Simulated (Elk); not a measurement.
Runs of Elk 11.2.3 (patched build) on SnTe. The structure is cubic, space group Fm-3m (No. 225). The conventional cell has a = 6.302 Å, b = 6.302 Å, c = 6.302 Å, α = 90.00°, β = 90.00°, γ = 90.00°. Te (site symmetry m-3m) has 6 Sn at 3.15 Å as nearest neighbours. Around Sn (site symmetry m-3m) lie 6 Te at 3.15 Å. 

```csv
task,level,potentials or basis,spin,k mesh,tasks,muffin-tin radii,gmaxvr,lmaxapw,nxlo,rgkmax,gap on the mesh (eV),V0 of scaled cells (Å³/atom),B0 (GPa)
equation of state,LDA,APW+lo converged,off,7 × 7 × 7,-,"Sn 2.6, Te 2.6 bohr",20,10,2,10,-,30.26,51
band structure,PBEsol,APW+lo,off,6 × 6 × 6,"[0, 21]","Te 2.6, Sn 2.6 bohr",14,9,-,8,0.14,-,-
equation of state,PBEsol,APW+lo converged,off,7 × 7 × 7,-,"Te 2.6, Sn 2.6 bohr",20,10,2,10,-,(a),(b)
band structure,PBEsol,APW+lo,"SOC, no magnetisation",6 × 6 × 6,"[0, 21]","Te 2.6, Sn 2.6 bohr",14,9,-,8,0.27,-,-
```

Alike in all rows: cell as given; smearing fermi-dirac 0.05 eV.

Question: Estimate the missing entries.

Answer: (a) 31.03; (b) 47.

Caveats: some core charge leaks from the spheres (some runs); spin-orbit coupling is left out, which moves the levels of the heavy elements (some runs); spin-orbit coupling enters by a second variation, which tends to give splittings of heavy p shells too low and no reliable volumes (some runs).

A k mesh can miss the band edges, and rows without SOC leave out spin-orbit coupling on Sn, Te.

Wall time of the runs with 2 atoms in the input: PBEsol band structure, 8.5 s on 2 threads; LDA equation of state, 2.3 min on 4 threads; PBEsol band structure with spin-orbit coupling, 2.6 min on 2 threads; PBEsol single point, 3.5 min on 4 threads. They ran on various AMD EPYC and Intel Xeon processors. Launch command of the longest: `OMP_NUM_THREADS=4 elk`. Each time covers all that its run computed. The hosts were shared with other jobs, which can slow a run.
